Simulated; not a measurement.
MnN:

```xyz
2
Lattice="0.0000 2.1155 2.1155 2.1155 0.0000 2.1155 2.1155 2.1155 0.0000" Properties=species:S:1:pos:R:3 pbc="T T T"
Mn    0.0000    0.0000    0.0000
N     3.1732    3.1732    3.1732
```

Measurements of this composition are mostly on another form, of space group No. 139.

Base run:

```yaml
Program: an electronic-structure code
Functional: PBE
Potentials_or_basis: built-in PAW
Cutoff: "420 eV (not typed: the program's choice for these potentials)"
k_mesh: 8 × 8 × 8
Occupations: fermi-dirac, width 0.05 eV
Spin: collinear spin, ferromagnetic start
Starting_moments: "[4.0, 0.0] μB"
Hubbard_terms: Mn d U = 4 eV
```

Its results: band gap on the k mesh none (metal or under the smearing width); pressure 59.5 GPa; net moment 3.36 μB per cell; site moments Mn +2.89; N -0.16 μB.

Question: The run is repeated on the same cell with these changes: hubbard terms from Mn d U = 4 eV to Mn d U = 8 eV. What comes out?

Answer: Band gap on the k mesh none (metal or under the smearing width); pressure 94.9 GPa; net moment 4.00 μB per cell; site moments Mn +3.43; N -0.29 μB.

Caveats: the magnetic or orbital state may not be the lowest; the pressure on the cell as given is tens of GPa; a cell with one magnetic atom can't hold antiferromagnetic order, which such compounds often take.

Of two timed runs behind this (PBE+U single point; inputs of 2 atoms), the shorter took 1.9 s of wall time and the longer 2.6 s, on 2 threads of Arm Neoverse V2. Launch command: `dft run input.yaml --threads 2 --pin off --max-ram 5632MiB --backend cpu --events-out ev --progress --plain --runs-dir out`. The hosts were shared with other jobs. The program was a development build.
